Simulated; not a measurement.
YNiC2:

```
CELL_PARAMETERS angstrom
3.61052 0.00000 0.00000
0.00000 2.24280 2.99123
0.00000 -2.24280 2.99123
ATOMIC_POSITIONS crystal
Y 0.00000 0.00314 0.00314
Ni 0.50000 0.61343 0.61343
C 0.50000 0.15059 0.45584
C 0.50000 0.45584 0.15059
```

The cell is a database's computed one.

| Quantity | Value |
| --- | --- |
| Program | unnamed code |
| Task | relaxation of cell and atoms |
| Functional | LDA |
| Potentials or basis | built-in PAW |
| Cutoff | 420 eV (not typed: the program's choice for these potentials) |
| k mesh | 7 × 8 × 8 |
| Occupations | fermi-dirac, width 0.05 eV |
| Spin | collinear spin, ferromagnetic start |
| Starting moments | [0.0, 1.0, 0.0, 0.0] μB |

At the start: volume 12.11 Å³/atom.

Q: Where does the relaxation end?

A: It ends after 9 steps and the volume is 11.51 Å³/atom (-5.0 %); space group Amm2 (No. 38, to 0.05 Å); moment 0.00 μB per cell.

The path:
| step | energy change (eV) | largest force (eV/Å) | volume (Å³) |
| --- | --- | --- | --- |
| 1 | 0.0000 | 0.1096 | 48.44 |
| 2 | -0.0474 | 0.1616 | 45.32 |
| 3 | -0.0673 | 0.0513 | 46.14 |
| 4 | -0.0678 | 0.0279 | 46.09 |
| 5 | -0.0679 | 0.0576 | 46.07 |
| 6 | -0.0679 | 0.0012 | 46.08 |
| 7 | -0.0642 | 0.0017 | 46.08 |
| 8 | -0.0642 | 0.0003 | 46.05 |
| 9 | -0.0641 | 0.0003 | 46.05 |

Final structure:
```yaml
crystal:
  lattice:
    - [3.52374, 0.00000, 0.00000]
    - [0.00000, 2.22398, 2.93779]
    - [0.00000, -2.22398, 2.93779]
  atoms:
    - { symbol: Y, position: [0.00000, 0.00334, 0.00334] }
    - { symbol: Ni, position: [0.50000, 0.61362, 0.61362] }
    - { symbol: C, position: [0.50000, 0.14964, 0.45640] }
    - { symbol: C, position: [0.50000, 0.45640, 0.14964] }
```

Caveat: the plane-wave basis is chosen anew once the cell has moved, so the energies of steps on either side of that aren't comparable; the pressure holds a Pulay correction of +0.3 GPa for the finite cutoff; the PAW data sets come from PBE, with cores solved anew for the run's functional, which leaves a small shift of forces and pressure; the starting moments weren't kept.

Timing: the LDA cell relaxation behind this (4 atoms in its input) needed 78 s (wall time) on 2 threads of Intel Xeon Platinum 8488C (Sapphire Rapids), with a peak memory of 0.59 GiB. Command: `dft run input.yaml --threads 2 --pin off --max-ram 5632MiB --backend cpu --events-out ev --progress --plain --runs-dir out`. The host was shared with other jobs. The program was a development build.
